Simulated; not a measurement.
Charge transition levels of the S on the P site in GaP, term by term

The calculation used DFT PBE, scalar-relativistic, plane waves, PAW. Settings: 420 eV cutoff, 2×2×2 k-mesh, shifted by half a step, Gaussian smearing of 0.01 eV, collinear spin in charge 0 alone.

Host crystal, relaxed:

```
CELL_PARAMETERS angstrom
3.88110 0.00000 0.00000
-1.94055 3.36113 0.00000
0.00000 0.00000 6.39383
ATOMIC_POSITIONS crystal
Ga 0.66667 0.33333 0.49995
Ga 0.33333 0.66667 0.99995
P 0.66667 0.33333 0.87405
P 0.33333 0.66667 0.37405
```

The S on the P site was set at (0.667, 0.333, 0.874) of the host cell, in a supercell of 36 sites (751 Å³), relaxed at fixed cell in each charge q, from a start with the atoms near it displaced at random. The host's Kohn–Sham gap is 1.29 eV and its static dielectric constant 12.4 (mean). For each charge: the supercell's free energy over the neutral one with q electrons exchanged at the valence band top, F(q) − F(0) + qE_v; the image-charge term; and the term that aligns the potential far from the defect with the host's.

| q | F(q) − F(0) + qE_v (eV) | image charge (eV) | alignment (eV) |
| --- | --- | --- | --- |
| +1 | -1.456 | 0.182 | -0.024 |
| 0 | 0.000 | 0.000 | 0.000 |
| -1 | 1.596 | 0.182 | -0.108 |

Problem. Add the terms and find the levels between neighbouring charges, ε(q/q′) = [A(q′) − A(q)]/(q − q′), with and without the two corrections.

Solution. A(q): -1.298 eV for +1, 0.000 eV for 0, 1.670 eV for -1.
```json
{"level": "(+1/0)", "corrected (eV over E_v)": "1.30", "uncorrected (eV)": "1.46"}
{"level": "(0/-1)", "corrected (eV over E_v)": "1.67", "uncorrected (eV)": "1.60"}
```

As a check, a point charge in a simple cubic cell of this volume has q²αe²/(2εL) = 0.181 q² eV (e² = 14.40 eV Å, α = 2.837, L = 9.09 Å); the shape of the real cell and the anisotropy of ε can change it somewhat. The term grows as q², so it pushes donor levels down and acceptor levels up. The program doubts the alignment for q = -1, so levels beside it are uncertain by about that term.

Problem. Which of these charges is lowest with the Fermi level at the valence band top, at mid-gap and at the conduction band bottom?

Solution. The line A(q) + qE_F that lies lowest gives the charge: +1 at E_F = 0.00 eV, +1 at E_F = 0.64 eV, +1 at E_F = 1.29 eV. (+1/0) and (0/-1) fall outside this Kohn–Sham gap, so the change of charge isn't reached within it; the real gap is usually wider and may hold a localised level, while a level that comes from a carrier in the host's bands only marks the band edge and moves with it. In charge 0, -1 the cell has partly filled levels, from a carrier spread over the host's bands, a defect level that the small cell broadens into a band, or a degenerate defect level, so the levels beside it are doubtful. In charge 0 the extra carrier may sit in the host's bands, sampled away from their edge; a term of -0.01 eV would put the level beside it at that edge (it also undoes corrections that don't apply to a spread carrier) and isn't included above. In charge -1 the extra carrier may sit in the host's bands, sampled away from their edge; a term of -0.37 eV would put the level beside it at that edge (it also undoes corrections that don't apply to a spread carrier) and isn't included above. Charges beyond those computed could lie lower near the band edges.

Problem. The neutral defect forms at 0.63 eV with atoms taken from and returned to the elements. What are the formation energies at those three Fermi levels, and what share of sites would hold the defect at 1200 K with E_F at mid-gap, if the host still stood at that temperature?

Solution. E_f = E_f(0) + A(q) + qE_F = -0.67, -0.03, 0.62 eV. With E_f this low the dilute formula fails: the defect would form in large numbers and pin the Fermi level, or these chemical potentials lie outside the host's range of stability. Both elements stand at their elemental potentials, a limit that the host or competing compounds often put out of reach. The small cell and the narrow Kohn–Sham gap leave errors of tenths of an eV or more.

This wurtzite form isn't the usual stable structure of the compound.

Cost: 7 of the runs behind this (inputs of 4 to 36 atoms) needed 5.6 s to 8.5 min of wall time each (median 28 s), on 1 to 10 threads of Arm Neoverse V1 or Intel Xeon Platinum 8259CL (Skylake/Cascade Lake), where recorded. Among them: PBE single point, 12 s on 4 threads; PBE relaxation (3 runs), 73 s to 8.5 min each on 4 threads. Launch command of the longest: `dft run input.yaml --threads 4 --pin off --max-ram 10240MiB --backend cpu --events-out ev --progress --plain --runs-dir out`. This isn't a like-for-like benchmark. Some machines were shared, so the times are rough. The program was a development build.
